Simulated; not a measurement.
This is a one-shot G0W0 calculation with the program on ZrO2 (Fm-3m) from a database structure; the level of theory is G0W0@PBE with 244 empty bands, a screening cutoff of 220 eV and a 6×6×6 mesh. The geometry is the r2SCAN minimum.

Input file:
```yaml
crystal:
  lattice:
    - [0.0, 2.5447138353, 2.5447138353]
    - [2.5447138353, 0.0, 2.5447138353]
    - [2.5447138353, 2.5447138353, 0.0]
  atoms:
    - { symbol: Zr, position: [0.0, 0.0, 0.0] }
    - { symbol: O, position: [0.25, 0.25, 0.25] }
    - { symbol: O, position: [0.75, 0.75, 0.75] }
kpoints:
  mp_grid: { grid: [6, 6, 6] }
hamiltonian:
  xc: pbe
scf:
  occupations: { method: fixed }
gw:
  n_empty_bands: 244
  ecut_chi: 220
  qp_bands: [v2, c2]
  qp_kpoints: band_edges
  screening: { model: godby_needs }
```

Task: What wall time did it need on 1 × NVIDIA H100 80GB HBM3 with 2 threads of AMD EPYC 7R13 Processor (Zen 3), on a shared host, and what peak of host memory did it reach?

Result: About 79 s, with a peak of 2.1 GiB.

The output, standing remarks left out:
```
Pseudopotential: Zr, paw, valence charge 12, recommended cutoff 420 eV (normal)
Pseudopotential: O, paw, valence charge 6, recommended cutoff 420 eV (normal)
Functional definition: PBE
Crystal: 3 atoms, lattice volume = 32.957 Å³
Basis set: ecut = 420 eV, 645 PW (Γ)
Bands: 16, of which v1, the nominal top of the filled ones, is band 12 counted from 1 (11 counted from 0)
Symmetry: 48 space group operations
Space group: Fm-3m (ITA 225)
k-points: 16 of 216
SCF converged after 6 iterations
Free energy (F): -5323.814322 eV
Fermi energy:    12.157847 eV
--- G₀W₀: ω_p = 31.6876 eV, 216 q-points, 244 empty bands' worth ---
    ik  band        ε_KS         Σx   Σc(E_QP)       V_xc       Z   E_QP_lin       E_QP  E_QP is
     0    11     11.6249   -26.1003     4.4071   -21.0435  0.7849    10.9734    10.9751  root
     0    12     11.6249   -26.1003     4.4071   -21.0435  0.7849    10.9734    10.9751  root
     0    13     15.5187   -10.4398    -5.5881   -16.8849  0.8320    16.3790    16.3757  root
     0    14     15.5187   -10.4398    -5.5881   -16.8849  0.8320    16.3790    16.3757  root
     1    11     11.1807   -25.2149     4.2048   -20.3246  0.7879    10.4930    10.4952  root
     1    12     11.1807   -25.2149     4.2048   -20.3246  0.7879    10.4930    10.4952  root
     1    13     15.9611   -11.4646    -5.4317   -17.8007  0.8254    16.8689    16.8655  root
     1    14     15.9611   -11.4646    -5.4317   -17.8007  0.8254    16.8689    16.8655  root
     2    11     10.6352   -25.2158     4.3710   -20.0945  0.7872     9.8820     9.8849  root
     2    12     10.6352   -25.2158     4.3710   -20.0945  0.7872     9.8820     9.8849  root
     2    13     16.2794   -11.5502    -5.5860   -18.0892  0.8239    17.2364    17.2325  root
     2    14     16.2794   -11.5502    -5.5860   -18.0892  0.8239    17.2364    17.2325  root
     3    11     10.5171   -25.8976     4.6457   -20.4772  0.7845     9.7399     9.7424  root
     3    12     10.5171   -25.8976     4.6457   -20.4772  0.7845     9.7399     9.7424  root
     3    13     16.1554   -10.9034    -5.7634   -17.6125  0.8278    17.1049    17.1012  root
     3    14     16.1554   -10.9034    -5.7634   -17.6125  0.8278    17.1049    17.1012  root
     4    11     11.6642   -26.3288     4.4316   -21.2631  0.7841    11.0285    11.0301  root
     4    12     11.6642   -26.3288     4.4316   -21.2631  0.7841    11.0285    11.0301  root
     4    13     15.8147   -10.4749    -5.7475   -17.1230  0.8301    16.7189    16.7154  root
     4    14     16.1764   -11.8726    -5.3531   -18.1454  0.8226    17.0995    17.0961  root
     6    11     10.5518   -25.8080     4.5776   -20.4758  0.7849     9.7942     9.7972  root
     6    12     10.8865   -25.8297     4.4573   -20.6657  0.7854    10.1772    10.1798  root
     6    13     16.3055   -11.6299    -5.3820   -17.9252  0.8233    17.2223    17.2187  root
     6    14     16.3678   -10.9586    -5.8689   -17.8028  0.8263    17.3475    17.3431  root
     7    11     10.0552   -25.2284     4.5741   -19.8429  0.7858     9.2402     9.2437  root
     7    12     11.3475   -26.2951     4.4585   -21.1818  0.7846    10.6905    10.6927  root
     7    13     16.0242   -10.8890    -5.5492   -17.3285  0.8284    16.9180    16.9147  root
     7    14     16.6763   -11.9561    -5.6285   -18.5841  0.8199    17.6804    17.6758  root
     8    11     10.2426   -24.1979     4.1536   -19.2586  0.7900     9.4541     9.4570  root
     8    12     11.6919   -26.4758     4.4403   -21.4126  0.7839    11.0674    11.0690  root
     8    13     15.9822   -10.9052    -5.6463   -17.4643  0.8278    16.8986    16.8951  root
     8    14     16.5515   -12.4253    -5.3797   -18.7815  0.8182    17.5319    17.5280  root
     9    11     11.3177   -26.2026     4.4174   -21.1389  0.7848    10.6695    10.6714  root
     9    12     11.3177   -26.2026     4.4174   -21.1389  0.7848    10.6695    10.6714  root
     9    13     16.2484   -11.7231    -5.2043   -17.8033  0.8216    17.1274    17.1243  root
     9    14     16.4943   -10.6480    -6.1140   -17.7669  0.8261    17.5044    17.4992  root
  […]
```

The points are ik 0 = (0, 0, 0) (Γ), ik 1 = (0, 0, 1/6), ik 2 = (0, 0, 1/3), ik 3 = (0, 0, -1/2), ik 4 = (0, 1/6, 1/6), ik 6 = (0, 1/6, -1/2), ik 7 = (0, 1/6, -1/3), ik 8 = (0, 1/6, -1/6), ik 9 = (0, 1/3, 1/3), ik 10 = (0, 1/3, -1/2), ik 11 = (0, 1/3, -1/3), ik 12 = (0, -1/2, -1/2); band 12 is the last filled one.

The quasiparticle gap on this mesh is 4.77 eV (k = (0, -1/2, -1/2) to Γ), against 3.36 eV from PBE: +1.41 eV. Renormalisation factors Z lie between 0.78 and 0.83. No extrapolation in bands, cutoff or mesh was made for G0W0.

(Simulation; spin polarisation is off.)
